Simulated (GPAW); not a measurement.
TaW:

```
Ta W
1.0
     1.61413   -2.30703    0.00000
     1.61413    2.30703    0.00000
     0.00000    0.00000    4.52140
Ta W
1 1
Direct
  0.08493 0.98341 0.99255
  0.41507 0.51659 0.50745
```

The cell comes from a database or a generator and needn't be the stable form of this composition.

The cell isn't the ideal one: all atoms moved at random, sigma 0.4 Å a component.

| Property | Result |
| --- | --- |
| Program | GPAW 26.7.0 |
| Task | relaxation of the atoms |
| Functional | PBEsol |
| Potentials or basis | PAW data sets generated in the run's folder for this functional |
| Cutoff | 600 eV |
| Basis | pw |
| k mesh | 9 × 9 × 5 |
| Occupations | fermi-dirac, width 0.05 eV |
| Spin | no spin polarisation |

At the start: volume 16.84 Å³/atom.

**Question.** Where does the relaxation end?

**Answer.** Over 24 steps the energy falls by 347.5 meV/atom; space group Cmmm (No. 65, to 0.05 Å).

The path:
| step | energy change (eV) | largest force (eV/Å) |
| --- | --- | --- |
| 1 | 0.0000 | 2.0535 |
| 2 | -0.0822 | 1.9801 |
| 3 | -0.2346 | 1.8751 |
| 4 | -0.4283 | 1.6171 |
| 5 | -0.6079 | 1.0746 |
| 6 | -0.6743 | 0.6591 |
| 7 | -0.6764 | 0.6248 |
| 8 | -0.6802 | 0.5572 |
| 9 | -0.6849 | 0.4595 |
| 10 | -0.6895 | 0.3358 |
| 11 | -0.6930 | 0.1950 |
| 12 | -0.6947 | 0.0626 |
| 13 | -0.6943 | 0.1227 |
| 14 | -0.6943 | 0.1209 |
| 15 | -0.6943 | 0.1173 |
| 16 | -0.6944 | 0.1120 |
| 17 | -0.6944 | 0.1049 |
| 18 | -0.6945 | 0.0967 |
| 19 | -0.6946 | 0.0868 |
| 20 | -0.6947 | 0.0757 |
| 21 | -0.6947 | 0.0621 |
| 22 | -0.6948 | 0.0458 |
| 23 | -0.6949 | 0.0269 |
| 24 | -0.6949 | 0.0069 |

Final structure:
```yaml
crystal:
  lattice:
    - [1.61413, -2.30703, 0.00000]
    - [1.61413, 2.30703, 0.00000]
    - [0.00000, 0.00000, 4.52140]
  atoms:
    - { symbol: Ta, position: [0.00014, 0.00001, 0.99997] }
    - { symbol: W, position: [0.49986, 0.49998, 0.50003] }
```

Caveat: the real-space grid changes only in steps as the cell moves.

Cost: the PBEsol relaxation behind this (2 atoms in its input) needed 22 min (wall time) on one thread of Arm Neoverse V1. The host was shared, so the time is rough.
